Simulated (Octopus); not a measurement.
# BaSi2 in Octopus: convergence with smearing

BaSi2:

```
Ba Si
1.0
     4.06203    0.00000    0.00000
    -2.03101    3.51782    0.00000
     0.00000    0.00000    5.40911
Ba Si
1 2
Direct
  0.00000 0.00000 0.00000
  0.33333 0.66667 0.43576
  0.66667 0.33333 0.56424
```

The cell is a database's computed one.

- Program: Octopus 16.4
- Task: convergence study
- Functional: revTPSS
- Dispersion: TS
- Potentials or basis: sg15 (PBE)
- Grid spacing: 0.169 × 0.169 × 0.174 Å
- k mesh: 5 × 5 × 3
- Occupations: fermi-dirac, width 0.6 eV
- Spin: no spin polarisation

These are the settings of the first run; the series varies smearing, with any setting tied to it.

Hardware: 1 thread of Intel(R) Xeon(R) Platinum 8259CL CPU @ 2.50GHz (Skylake/Cascade Lake), on a shared host.

```tsv
smearing	energy less the tightest run, at zero smearing (meV/atom)	largest force (eV/Å)	SCF cycles	CPU time (s)	peak memory (GiB)
0.6 eV	31.81	0.287	40	980	0.26
0.3 eV	2.57	0.061	38	950	0.26
0.2 eV	0.00	0.031	35	820	0.26
0.1 eV	timed out after 110 s	-	-	-	-
```

Not settled before the last step: the energy (to 1 meV/atom), the largest force (to 0.005 eV/Å). Narrower smearing needs a denser k mesh, so at a fixed mesh the narrowest width isn't the most accurate. The tightest run that finished is the yardstick and may itself not be fully converged.

Caveat, for the tightest run too: the k mesh is coarse (spacing up to 0.39 Å⁻¹), so the values aren't converged; the potentials were made for another functional, which shifts forces and pressure; the TS correction of this program wasn't checked against another. Spin-orbit coupling is left out, which matters for the levels of Ba.
